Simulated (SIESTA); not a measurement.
Al2O3:

```xyz
10
Lattice="2.3988 1.3849 4.4627 -2.3988 1.3849 4.4627 0.0000 -2.7699 4.4627" Properties=species:S:1:pos:R:3 pbc="T T T"
Al    0.0000    0.0000    9.2806
Al    0.0000    0.0000    4.1075
Al    0.0000    0.0000    6.6941
Al    0.0000    0.0000    0.0000
O    -0.6910   -1.2973    5.4640
O    -1.4690   -0.0502    7.9241
O     0.7780   -1.2471    7.9241
O    -0.7780    1.2471    5.4640
O     1.4690    0.0502    5.4640
O     0.6910    1.2973    7.9241
```

Measurements of this composition are mostly on another form, of space group No. 167.

Base run:

| Quantity | Value |
| --- | --- |
| Program | SIESTA 5.4.2 |
| Functional | PBEsol |
| Potentials or basis | PseudoDojo 0.4 standard (PBEsol files) |
| Basis | DZP (energy shift 0.003 Ry) |
| Grid cutoff | 800 Ry |
| Energy shift | 0.003 Ry |
| k mesh | 7 × 7 × 7 |
| Occupations | fermi-dirac, width 0.05 eV |
| Spin | no spin polarisation |

Its results: band gap on the k mesh 5.97 eV, indirect (least direct gap 5.99 eV); pressure 4.9 GPa; largest force 0.333 eV/Å.

Problem. The run is repeated on the same cell with these changes: functional from PBEsol to LDA; potentials or basis from PseudoDojo 0.4 standard (PBEsol files) to PseudoDojo 0.4 standard (LDA files). What comes out?

Solution. Band gap on the k mesh 6.02 eV, indirect (least direct gap 6.03 eV); pressure -2.3 GPa; largest force 0.132 eV/Å.

Caveats: the basis of atomic orbitals isn't converged, which shifts pressures, moduli and gaps.
